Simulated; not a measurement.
Level of theory: DFT PBE, scalar-relativistic, plane waves, PAW. All cells share a 420 eV cutoff and Γ-centred k meshes spaced at most about 0.3 Å⁻¹ (about 0.25 or finer for metals, 2π included). No spin polarisation.

Temperature and zero-point effects are left out.

Two relaxed structures of TePtSe:

A.

```
Te Pt Se
1.0
     4.51275    0.00000    0.00000
    -2.25638    3.90816    0.00000
     0.00000    0.00000    3.99910
Te Pt Se
1 1 1
Direct
  0.00000 0.00000 0.00000
  0.33333 0.66667 0.00000
  0.66667 0.33333 0.50000
```

B.

```
Te Pt Se
1.0
     4.43663    0.00000    0.00000
    -2.21831    3.84223    0.00000
     0.00000    0.00000    3.86686
Te Pt Se
1 1 1
Direct
  0.00000 0.00000 0.00000
  0.66667 0.33333 0.50000
  0.33333 0.66667 0.50000
```

Problem. Which placement of the atoms is lower in energy, and by how much?

Solution. B is lower, by 120 meV/atom. The two share one framework of sites and differ in which element sits where. A has space group P-6m2 (No. 187), 23.5 Å³/atom and no gap on its mesh; B has space group P-6m2 (No. 187), 22.0 Å³/atom and no gap. Counting Se or Te atoms around Pt (for each partner element, those within 1.25 times its shortest distance or 1.15 times the sum of covalent radii, where it is the nearest in units of that sum or under 1.3; a plus sign parts groups by distance over the sum of covalent radii), A and B both have Pt 3+6. Even the lower one lies +0.28 eV/atom against the reference forms of the elements (uncorrected), so neither is stable at this level. In A, Te is surrounded by 3 Pt at 2.61 Å and 6 Se at 3.28 Å; around Pt lie 3 Te at 2.61 Å and 6 Se at 3.28 Å; Se is surrounded by 6 Te at 3.28 Å and 6 Pt at 3.28 Å. In B, Te is surrounded by 6 Pt at 3.21 Å and 6 Se at 3.21 Å; around Pt lie 3 Se at 2.56 Å and 6 Te at 3.21 Å; Se has 3 Pt at 2.56 Å and 6 Te at 3.21 Å. Both come from invented guesses. Shaken at random and relaxed again, B falls into a cell with space group P3m1 (No. 156), 0.66 eV/atom lower and the lowest form computed, so it is a saddle point or a shallow minimum.

Weakly bound directions are ill-defined at this level, which has no dispersion term (P-6m2 at 23.5 Å³/atom), and this can change margins and order among such cells. These runs have no spin–orbit coupling, which can matter for Pt and Te.
